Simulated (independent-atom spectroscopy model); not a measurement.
Calculated thin-foil intensities (RBEB ionisation, xraylib yields and rates) for an ideal detector. Only a fixed set of main lines is modelled (Kα, Kβ; from Sc Lℓ, Lη, Lα, Lβ1-4,6,15, Lγ1-3; from Gd Mα and Mβ, which are rough), and Siegbahn partners within 80 eV are merged at their weighted mean. Lines under 0.5 % are left out. Conditions: 60 keV beam, spectrum up to 20 keV.

Question: Which composition gives this spectrum?

```
energy (keV)  relative intensity
       2.307               100.0
       2.464                 6.2
       4.453                 3.5
       4.929                 1.0
       5.031                88.1
       5.489                38.2
       5.497                 5.7
       5.593                 8.6
       5.660                0.80
       5.851                14.4
       6.327                 6.4
       6.610                 3.4
```

In this model the signal per atom, relative to the largest, is 1.00 for the peak at 2.307, 0.881 for the peak at 5.031.

A. PrS
B. Pr₅S₉
C. PrS₂
D. Pr₂S₃

Answer: A. Assignments: 2.307 S Kα1,2, 2.464 S Kβ1,3, 4.453 Pr Lℓ, 4.929 Pr Lη, 5.031 Pr Lα1,2, 5.489 Pr Lβ1, 5.497 Pr Lβ4, 5.593 Pr Lβ3, 5.660 Pr Lβ6, 5.851 Pr Lβ2,15, 6.327 Pr Lγ1, 6.610 Pr Lγ2,3. Intensity over signal per atom gives S 100.0/1.00 ≈ 100, Pr 88.1/0.881 ≈ 100, in the ratio 1 : 1.
